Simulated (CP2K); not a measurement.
Crystal: GaP.

```
Ga P
1.0
     3.84172    0.00000    0.00000
    -1.92086    3.32703    0.00000
     0.00000    0.00000    6.33293
Ga P
2 2
Direct
  0.33333 0.66667 0.00005
  0.66667 0.33333 0.50005
  0.33333 0.66667 0.37395
  0.66667 0.33333 0.87395
```

Measurements of this composition are mostly on another form, of space group No. 216.

Base run:

* Program: CP2K 2026.2
* Functional: rev-vdW-DF2
* Potentials or basis: POTENTIAL_UZH Ga GTH-PBE-q13, P GTH-PBE-q5; TZVP-MOLOPT-PBE-GTH basis
* Density cutoff: 9184 eV
* k mesh: 8 × 8 × 4
* Occupations: fermi-dirac, width 0.05 eV
* Spin: no spin polarisation

Its results: band gap on the k mesh 1.30 eV, direct; pressure 2.3 GPa.

Q: After a change of settings the same cell gave: band gap on the k mesh 1.73 eV, direct; pressure 2.8 GPa. Which change was it?
A. functional from rev-vdW-DF2 to PBE
B. functional from rev-vdW-DF2 to HLE16
C. functional from rev-vdW-DF2 to LDA
D. functional from rev-vdW-DF2 to M06-L

A: D.

Caveats: the potentials were made for another functional, which shifts forces and pressure; the basis of atomic orbitals isn't converged, which shifts pressures, moduli and gaps.

Cost: 7 timed runs behind this (inputs of 4 atoms) took 72 s to 3.4 min of wall time each (median 89 s), on one thread of Arm Neoverse V2. Of these: LDA band structure, 72 s; PBE single point, 83 s; rev-vdW-DF2 single point, 89 s; HLE16 single point, 1.7 min; M06-L band structure, 3.4 min. Each time covers all that its run computed. The hosts were shared, so the times are rough.
